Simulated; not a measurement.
Al3BC3 — ¹¹B nuclear quadrupole resonance

Cell: a Materials Project structure (computed, not necessarily an observed phase), taken as it stands.

```cif
data_Al3BC3
_symmetry_space_group_name_H-M 'P6_3cm'
_symmetry_Int_Tables_number 185
_cell_length_a 5.8938
_cell_length_b 5.8938
_cell_length_c 15.8454
_cell_angle_alpha 90.000
_cell_angle_beta 90.000
_cell_angle_gamma 120.000
loop_
_atom_site_label
_atom_site_type_symbol
_atom_site_symmetry_multiplicity
_atom_site_Wyckoff_symbol
_atom_site_fract_x
_atom_site_fract_y
_atom_site_fract_z
Al1 Al 6 c 0.0000 0.3198 0.6229
Al7 Al 6 c 0.3477 0.3477 0.3775
Al13 Al 4 b 0.6667 0.3333 0.2378
Al17 Al 2 a 0.0000 0.0000 0.7674
B19 B 2 a 0.0000 0.0000 0.9904
B21 B 4 b 0.3333 0.6667 0.0064
C25 C 2 a 0.0000 0.0000 0.9005
C27 C 4 b 0.3333 0.6667 0.0970
C29 C 6 c 0.6669 0.6669 0.7501
C35 C 2 a 0.0000 0.0000 0.0811
C37 C 4 b 0.3333 0.6667 0.9159
```

One atom of each set is listed.

All values are calculated (DFT, r2SCAN, plane waves and PAW, scalar-relativistic, 500 eV cutoff, Γ-centred 6×6×2 k-points, Fermi–Dirac smearing 0.02 eV), not measured.

¹¹B: I = 3/2, Q = 40.59 mb (year-2017 value). Static lattice, zero field.

Q: Predict the zero-field ¹¹B lines of each site.

A: For I = 3/2 there is one line, ν = (|C_Q|/2)(1 + η²/3)^½.

```json
{"site": "B19", "atoms": "2", "V_zz (10²¹ V/m²)": "-4.26", "C_Q (MHz)": "-4.18", "η": "0.00", "line frequencies (MHz)": "2.09"}
{"site": "B21", "atoms": "4", "V_zz (10²¹ V/m²)": "-4.25", "C_Q (MHz)": "-4.18", "η": "0.00", "line frequencies (MHz)": "2.09"}
```

Q: And for 10B (I = 3, Q = 84.59 mb) on B19?

A: C_Q scales with Q to -8.71 MHz, with lines at 0.436, 1.31, 2.18 MHz.

An axis of threefold or higher order runs through B19 and B21, so V_zz lies along it and η is zero.

The run took 3.7 min of wall time (3.7 min of CPU time) and 1.8 GiB at its peak, on 1 thread of Arm Neoverse V1 (aarch64; 8 cores open to the job, memory cap 2.5 GiB, no GPU), a shared host with a load of 0.4 a core.
